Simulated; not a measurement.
## Trial inputs on Ru

All trials start from this input:

```yaml
crystal:
  lattice:
    - [2.7078263433, 0.0, 0.0]
    - [-1.3539131716, 2.3450464023, 0.0]
    - [0.0, 0.0, 4.26810178]
  atoms:
    - { symbol: Ru, position: [0.33333333, 0.66666667, 0.25] }
    - { symbol: Ru, position: [0.66666667, 0.33333333, 0.75] }
basis:
  ecutwfc: 420
kpoints:
  mp_grid: { grid: [9, 9, 6] }
hamiltonian:
  xc: pbe
scf:
  occupations: { method: gaussian, width: 0.1 }
output:
  forces: true
  stress: true
  eigenvalues: true
```

Command:

```bash
dft run input.yaml --threads 1 --pin off --max-ram 1331MiB --backend cpu --events-out ev --progress --plain --runs-dir out
```

The run converges in 6 SCF iterations on 48 irreducible k-points: pressure 4.95 GPa, no gap.

Settings here are deliberately varied, not converged. Each trial's input is given as a difference from the reference's; energies are extrapolated to zero smearing where there is one, and pressure is positive in compression.

Problem. Trial 1:

```diff
 basis:
-  ecutwfc: 420
+  ecutwfc: 320
+  ecutrho_ratio: 10
 scf:
-  occupations: { method: gaussian, width: 0.1 }
+  occupations: { method: fermi_dirac, width: "300 K" }
```

What happens?

Solution. The run converges in 6 SCF iterations on 48 irreducible k-points: energy 55.2 meV per atom above the reference, pressure 4.35 GPa, no gap. It warns that the cutoff lies under the recommended one, 420 eV for these potentials.

Problem. Trial 2:

```diff
 basis:
-  ecutwfc: 420
+  ecutwfc: 0
 scf:
+  max_iter: 93
```

How does this run end?

Solution. The program refuses the input:

```text
Error: invalid value for `basis.ecutwfc`: must be finite and > 0; got 0 eV
```

Problem. Trial 3:

```diff
 kpoints:
-  mp_grid: { grid: [9, 9, 6] }
+  mp_grid: { grid: [6, 6, 4] }
 scf:
+  n_extra_bands: 8
+  eigensolver: { kind: davidson, full_accuracy: true }
+  max_iter: 86
```

How does this run end?

Solution. The run converges in 6 SCF iterations on 21 irreducible k-points: energy 45.0 meV per atom above the reference, pressure 5.95 GPa, no gap.

Problem. Trial 4 (volume scaled):

```diff
 crystal:
   lattice:
-    - [2.7078263433, 0.0, 0.0]
-    - [-1.3539131716, 2.3450464023, 0.0]
-    - [0.0, 0.0, 4.26810178]
+    - [2.7522248302, 0.0, 0.0]
+    - [-1.3761124151, 2.3834966199, 0.0]
+    - [0.0, 0.0, 4.3380830997]
 basis:
-  ecutwfc: 420
+  ecutwfc: "31 Ry"
 kpoints:
-  mp_grid: { grid: [9, 9, 6] }
+  mp_grid: { kspacing: 1.1 }
+  band_path: { path: [[0, 0, 0], [0.5, 0, 0], [0.5, 0.5, 0.5]], npoints: 4 }
 scf:
-  occupations: { method: gaussian, width: 0.1 }
+  occupations: { method: methfessel_paxton, width: 0.053 }
```

How does this run end?

Solution. The run converges in 5 SCF iterations on 6 irreducible k-points: energy 434 meV per atom above the reference, pressure -2.08 GPa, no gap.

Problem. Trial 5:

```diff
 basis:
-  ecutwfc: 420
+  ecutwfc: 210
 kpoints:
-  mp_grid: { grid: [9, 9, 6] }
+  mp_grid: { grid: [6, 6, 4], shift: [0.5, 0.5, 0.5] }
 scf:
-  occupations: { method: gaussian, width: 0.1 }
+  occupations: { method: cold, width: 0.19 }
+  n_extra_bands: 0
+  max_iter: 75
+magnetization:
+  spin_polarized: true
+  initial_magnetization: 6.0
```

What does the program give?

Solution. The program refuses the input:

```text
Error: inconsistent input (scf.n_extra_bands): n_bands = 16 cannot host the net starting moment |Σ_I m_I| = 6.0000 μB: with N_el = 32 the majority spin channel must hold (N_el + |M|)/2 = 19.0000 electrons at no more than one per band — at least 19 bands (16 bands cap the reachable moment at 2·n_bands − N_el = 0.0000 μB) …
```

Problem. Trial 6 (origin moved):

```diff
 crystal:
   atoms:
-    - { symbol: Ru, position: [0.33333333, 0.66666667, 0.25] }
-    - { symbol: Ru, position: [0.66666667, 0.33333333, 0.75] }
+    - { symbol: Ru, position: [0.7763333333, 1.3816666667, 0.802] }
+    - { symbol: Ru, position: [1.1096666667, 1.0483333333, 1.302] }
 scf:
-  occupations: { method: gaussian, width: 0.1 }
+  occupations: { method: cold, width: 0 }
+  max_iter: 52
```

How does this run end?

Solution. The run converges in 6 SCF iterations on 48 irreducible k-points: energy 456 meV per atom above the reference, pressure 12.97 GPa, no gap. It warns that bands overlap at the filling; that the bands looked metallic on the way.

Problem. Trial 7:

```diff
 basis:
-  ecutwfc: 420
+  ecutwfc: "21 Ry"
 kpoints:
-  mp_grid: { grid: [9, 9, 6] }
+  mp_grid: { grid: [1, 4, 6] }
 scf:
-  occupations: { method: gaussian, width: 0.1 }
+  occupations: { method: fixed }
+  lower_state_search: "off"
+  n_extra_bands: 12
+  max_iter: 69
```

What happens?

Solution. The run converges in 7 SCF iterations on 12 irreducible k-points: energy 831 meV per atom above the reference, pressure 35.43 GPa, largest force 1.784 eV/Å, no gap. It warns that bands overlap at the filling; that the cutoff lies under the recommended one, 420 eV for these potentials; that the bands looked metallic on the way; that the mesh lowers the symmetry.

Problem. Trial 8:

```diff
 hamiltonian:
+  hubbard: { sites: [{ species: Ru, l: d, u_eff: 5.0 }] }
 scf:
-  occupations: { method: gaussian, width: 0.1 }
+  occupations: { method: cold }
+  max_iter: 80
```

How does this run end?

Solution. The run converges in 7 SCF iterations on 48 irreducible k-points: pressure 1.72 GPa, no gap. It warns that the count of filled bands differs between k-points. Under a U the state reached may not be the lowest.

Wall-clock times with 2 atoms in the input, where recorded: PBE single point (6 runs), 1.1 to 3.3 s each; PBE+U single point, 5.6 s. They ran on one thread (processor not recorded). The times give a sense of scale, and aren't a controlled comparison. The program was a development build.
